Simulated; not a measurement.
**TiW under changes of volume**

One of the cells (16.055 Å³/atom); the others are scaled copies at fixed shape and fractional positions:

```xyz
2
Lattice="1.5937 -2.2546 0.0000 1.5937 2.2546 0.0000 0.0000 0.0000 4.4681" Properties=species:S:1:pos:R:3 pbc="T T T"
W     1.5937    0.0000    2.2341
Ti    0.0000    0.0000    0.0000
```

The cell comes from a database or a generator and needn't be the stable form of this composition.

- Program: an electronic-structure code
- Functional: LDA
- Potentials or basis: all-electron LAPW, scalar-relativistic
- Cutoff: 281 eV (chosen from the basis error)
- Basis error allowed: 0.001 eV/atom
- k mesh: 10 × 10 × 6
- Occupations: fermi-dirac, width 0.05 eV
- Spin: no spin polarisation

```csv
volume (Å³/atom),energy over the lowest point (meV/atom),pressure (GPa)
15.092,0.00,2.0
15.413,0.93,-2.6
15.734,10.59,-6.7
16.055,28.11,-10.5
16.376,?,?
16.697,83.79,-16.9
17.018,120.66,-19.7
```

Question: What does the run at 16.376 Å³/atom give?

Answer: Energy over the lowest point 52.73 meV/atom; pressure -13.9 GPa.

Worked out: A Birch-Murnaghan fit of order 3 (a polynomial in V^(-2/3)) to the other rows has its minimum at 15.22 Å³/atom with B0 = V·E''(V) = 219 GPa and B' = 3.8 at fixed shape and positions, which overstates the stiffness. It gives 52.74 meV/atom at 16.376 Å³/atom, against the run's 52.73, and -dE/dV = -14.0 GPa, against -13.9.

Energies are extrapolated to zero smearing.

The runs don't all hold the same shells in valence.

Timing: 7 timed runs behind this (LDA single point; inputs of 2 atoms) needed 35 to 41 s of wall time each (median 39 s), on one thread of Arm Neoverse V1. Launch command: `dft run input.yaml --threads 1 --pin off --max-ram 3072MiB --backend cpu --events-out ev --progress --plain --runs-dir out`. The hosts were shared with other jobs. The program was a development build.
